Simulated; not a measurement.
Tl on a Si site in Si

The calculation used an electronic-structure code, DFT PBE, scalar-relativistic, plane waves, PAW. Run with 420 eV cutoff, 2×2×2 k-mesh, Gaussian smearing of 0.01 eV, collinear spin in charge 0 alone.

Host crystal, relaxed:

```
Si
1.0
     0.00000    2.73505    2.73505
     2.73505    0.00000    2.73505
     2.73505    2.73505    0.00000
Si
2
Direct
  0.75000 0.75000 0.75000
  0.50000 0.50000 0.50000
```

Supercell of 54 atoms, rows in host cell vectors: 0 0 -3; 0 -3 0; -3 0 0. Atoms relax at the host's cell from a start displaced at random by 0.06 Å near the defect, so other minima may exist. The cell is small, so energies carry finite-size errors of tenths of an eV. The host's Kohn–Sham gap is 0.61 eV. Atoms are taken from and returned to the elements' standard states. Charged cells are corrected for image charges with the computed static dielectric tensor (mean 13.0) and aligned with the host's potential at far atoms (alignment terms reach 0.18 eV; the program doubts the alignment in some charges, where it is up to 0.18 eV). No band-filling term is added, and the Fermi level counts from the host's valence band top.

Spin-orbit coupling is left out, which matters for the bands and energies of heavy elements.

Defect: Tl on a Si site set at (0.750, 0.750, 0.750) of the host cell. Before relaxation its nearest neighbours are 4 Si at 2.37 Å.

```tsv
charge	E_f at the valence band top (eV)	over the neutral state (eV)	moment (μB)	largest move (Å)	atoms near the site
0	2.16	0.00	0.25	0.18	3 Si at 2.54 Å, 1 Si at 2.56 Å
-1	2.59	0.42	0.00	0.15	4 Si at 2.52 Å
```

Among the charges computed the stable one is 0 at the valence band top, changing to -1 at 0.42 eV. In charge 0 the cell has partly filled bands: a level of the defect may be part filled, the carrier may sit in the host's bands, or levels may cross between the k points, so transitions that involve it are doubtful. Fractional moments come from partly filled bands of the small cell.

Cost: 3 runs of about 110 core-minutes in all, on AMD EPYC (Zen 3) (shared hosts).